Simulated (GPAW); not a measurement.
**CuO: relaxation of cell and atoms with PBE+D3**

The system is CuO.

```
Cu O
1.0
     1.99097   -2.15355    0.00000
     1.99097    2.15355    0.00000
     0.00000    0.00000    5.15593
Cu O
2 2
Cartesian
  0.9955 -1.0768 2.5780
  0.9955 1.0768 0.0000
  1.9910 0.0000 3.8669
  1.9910 0.0000 1.2890
```

Measurements of this composition are mostly on another form, of space group No. 15.

```yaml
Program: GPAW 26.7.0
Task: relaxation of cell and atoms
Functional: PBE
Dispersion: D3
Potentials_or_basis: GPAW PAW data sets (gpaw-data 1.2.1)
Cutoff: 800 eV
Basis: pw
k_mesh: 6 × 6 × 3
Occupations: fermi-dirac, width 0.05 eV
Spin: no spin polarisation
Target_pressure: -1 GPa
Maxiter: 150
Optimizer: BFGS
Fmax: 0.01 eV/Å
Max_steps: 40
Target_pressure: -1 GPa
```

The relaxed volume is 11.17 Å³/atom and the relaxed cell is a = 2.926 Å, b = 2.926 Å, c = 5.220 Å, α = 90.00°, β = 90.00°, γ = 89.93°. The space group after relaxing (to 0.05 Å) is P4_2/mmc (No. 131), the energy change on relaxing (the enthalpy is what falls) is -2.2 meV/atom and the ionic steps are 15. The pressure after relaxing is -1.0 GPa. The band gap on the k mesh is none (metal or under the smearing width) and the dispersion energy per atom is -0.213 eV.

Step by step:
```csv
step,energy change (eV),largest force (eV/Å),pressure (GPa),volume (Å³)
1,0.0000,0.0000,1.01,44.21
2,-0.0010,0.0000,0.75,44.28
3,-0.0038,0.0000,-1.29,44.80
4,-0.0039,0.0000,-1.32,44.80
5,-0.0053,0.0000,-1.37,44.73
6,-0.0058,0.0001,-1.14,44.63
7,-0.0060,0.0000,-0.93,44.57
8,-0.0062,0.0001,-0.85,44.55
9,-0.0063,0.0000,-0.66,44.50
10,-0.0068,0.0003,-0.42,44.45
11,-0.0075,0.0006,-0.15,44.40
12,-0.0085,0.0011,-0.11,44.43
13,-0.0091,0.0014,-0.48,44.56
14,-0.0091,0.0010,-0.81,44.64
15,-0.0089,0.0005,-0.99,44.69
```

Final structure:
```yaml
crystal:
  lattice:
    - [2.07029, -2.06785, 0.00000]
    - [2.07028, 2.06784, 0.00000]
    - [0.00000, 0.00000, 5.21951]
  atoms:
    - { symbol: Cu, position: [0.50000, 0.00000, 0.50000] }
    - { symbol: Cu, position: [0.00000, 0.50000, 0.00000] }
    - { symbol: O, position: [0.50000, 0.50000, 0.75001] }
    - { symbol: O, position: [0.50000, 0.50000, 0.24999] }
```

Levels at points of the mesh, in eV from the Fermi level:
| k point | band 15 | band 16 | band 17 | band 18 | band 19 | band 20 |
| --- | --- | --- | --- | --- | --- | --- |
| (0.00, 0.00, 0.00) | -2.29 | -1.99 | 0.62 | 0.62 | 1.36 | 6.12 |
| (0.00, 0.50, 0.00) | -1.59 | -1.50 | 0.17 | 0.42 | 3.59 | 5.86 |
| (0.50, 0.00, 0.00) | -1.59 | -1.50 | 0.17 | 0.41 | 3.59 | 5.86 |
| (0.50, 0.50, 0.00) | -1.64 | -1.20 | -1.19 | 1.09 | 2.23 | 7.09 |

Wall time 9.2 min on 1 thread of Arm Neoverse V2, on a shared host, peak memory 0.42 GiB.

Caveat: the k mesh is coarse (spacing up to 0.41 Å⁻¹), so the values aren't converged; with this Cu data set, volumes or pressures lay over 1.5 % or 2 GPa off other programs in two to four cells of ten; the real-space grid changes only in steps as the cell moves; the run has no spin polarisation; semilocal functionals often make such compounds metallic where correlation or magnetic order opens a gap, which also shifts bond lengths; pairwise dispersion overbinds metals, which lowers pressure and volume. With open d or f shells a metallic result of PBE can be an artefact of self-interaction; +U or a hybrid may open a gap.
